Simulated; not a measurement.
**What is wrong with this input? (TaAs2)**

Someone meant to compute TaAs2 with PBE, plane waves and PAW and wrote this input.

```yaml
crystal:
  lattice:
    - [8.851007455, -3.2313433241, 0.0]
    - [8.851007455, 3.2313433241, 0.0]
    - [-7.3218720311, 0.0, 12.7939644482]
  atoms:
    - { symbol: Ta, position: [0.84251006, 0.84251006, 0.80383671] }
    - { symbol: Ta, position: [0.15748994, 0.15748994, 0.19616329] }
    - { symbol: As, position: [0.13975319, 0.13975319, 0.52783753] }
    - { symbol: As, position: [0.86024681, 0.86024681, 0.47216247] }
    - { symbol: As, position: [0.5943456, 0.5943456, 0.89408287] }
    - { symbol: As, position: [0.4056544, 0.4056544, 0.10591713] }
basis:
  ecutwfc: 420
kpoints:
  mp_grid: { grid: [4, 4, 2] }
hamiltonian:
  xc: pbe
scf:
  occupations: { method: gaussian, width: 0.1 }
  max_iter: 51
output:
  forces: true
  stress: true
  eigenvalues: true
```

Command:

```bash
dft run input.yaml --threads 1 --pin off --max-ram 2560MiB --backend cpu --events-out ev --progress --plain --runs-dir out
```

From the log (HF is the Harris–Foulkes energy, dr2 the density residual in eV):

```text
Pseudopotential: Ta, paw, valence charge 13, recommended cutoff 420 eV (normal)
Pseudopotential: As, paw, valence charge 15, recommended cutoff 420 eV (normal)
Crystal: 6 atoms, lattice volume = 731.831 Å³
Basis set: ecut = 420 eV, 14283 PW (Γ), exchange–correlation on 128×128×200 points (8 copies of the dense FFT grid, shifted against one another)
Bands: 52, of which v1, the nominal top of the filled ones, is band 43 counted from 1 (42 counted from 0)
Symmetry: 4 space group operations
Space group: C2/m (ITA 12), of the structure as read, at distance tolerance 9.0e-5 Å
k-points: 14 of 32
Initial density: superposition of atomic densities, corrected by the library's trained network
SCF iter   1: HF=-39256.754160 eV  Δρ=3.74e-2  dr2=5.58e1
SCF iter   2: HF=-39267.687814 eV  Δρ=1.09e-1  dr2=4.22e2  recentre
SCF iter   3: HF=-39257.946282 eV  Δρ=4.05e-2  dr2=1.00e2
SCF iter   4: HF=-39255.373197 eV  Δρ=5.77e-3  dr2=1.87e0
automatic band count: the SCF goes on with 61 bands, as 52 were too few: the levels above may hold too much charge
   ...
SCF iter  16: HF=-39255.352737 eV  Δρ=1.02e-5  dr2=7.70e-7
SCF iter  17: HF=-39255.352737 eV  Δρ=4.66e-6  dr2=4.51e-7
SCF iter  18: F=-39255.352738 eV  HF=-39255.352737 eV  Δρ=2.65e-6  dr2=6.32e-8
SCF 1 converged in 18 iterations: F = -39255.352738 eV  dr2 = 6.32e-8
SCF converged after 18 iterations
Free energy (F): -39255.352738 eV
E sigma→0 (E₀):  -39255.197420 eV
Entropy (-TS):   -0.310634 eV (-51.772 meV/atom)
Fermi energy:    -1.877326 eV
--- Forces (eV/Å), atoms counted from 1 ---
  atom   1  Ta     0.05193466     0.00000000    -0.06273587
  atom   2  Ta    -0.05193466     0.00000000     0.06273587
  atom   3  As    -0.07729653    -0.00000000     0.06614445
  atom   4  As     0.07729653     0.00000000    -0.06614445
  atom   5  As    -0.24239647    -0.00000000     0.22822939
  atom   6  As     0.24239647     0.00000000    -0.22822939
--- Stress (GPa, compression-positive) ---
       -2.040486       0.000000      -0.041575
        0.000000      -1.443359       0.000000
       -0.041575       0.000000      -1.719279
  P = ⅓ Tr σ = -1.7344 GPa (-17.344 kbar)
```

Problem. Which fault does the input hold?
A. An atom listed twice
B. A functional's name that the program doesn't know
C. A charge on a gapped cell under fixed occupations
D. An atom left out of the cell, with fixed occupations
E. Lattice vectors in bohr read as angstrom

Solution. E. Every length is 1.89 times too long, so the atoms are nearly free. The cure is the vectors in angstrom.

The change to the input (which also takes the mesh and iteration limit of the reference run):

```diff
 crystal:
   lattice:
-    - [8.851007455, -3.2313433241, 0.0]
-    - [8.851007455, 3.2313433241, 0.0]
-    - [-7.3218720311, 0.0, 12.7939644482]
+    - [4.683749572, -1.7099525662, 0.0]
+    - [4.683749572, 1.7099525662, 0.0]
+    - [-3.8745662758, 0.0, 6.7702717248]
 kpoints:
-  mp_grid: { grid: [4, 4, 2] }
+  mp_grid: { grid: [12, 12, 6] }
 scf:
-  max_iter: 51
```

With the mended input the run converges and gives a pressure of 2.12 GPa, no gap. The faulty run's energy lay 6.11 eV per atom higher.

The mended run took 82 s on 1 thread of Intel(R) Xeon(R) Processor @ 2.70GHz, with other jobs on the host, peak memory 1.1 GiB.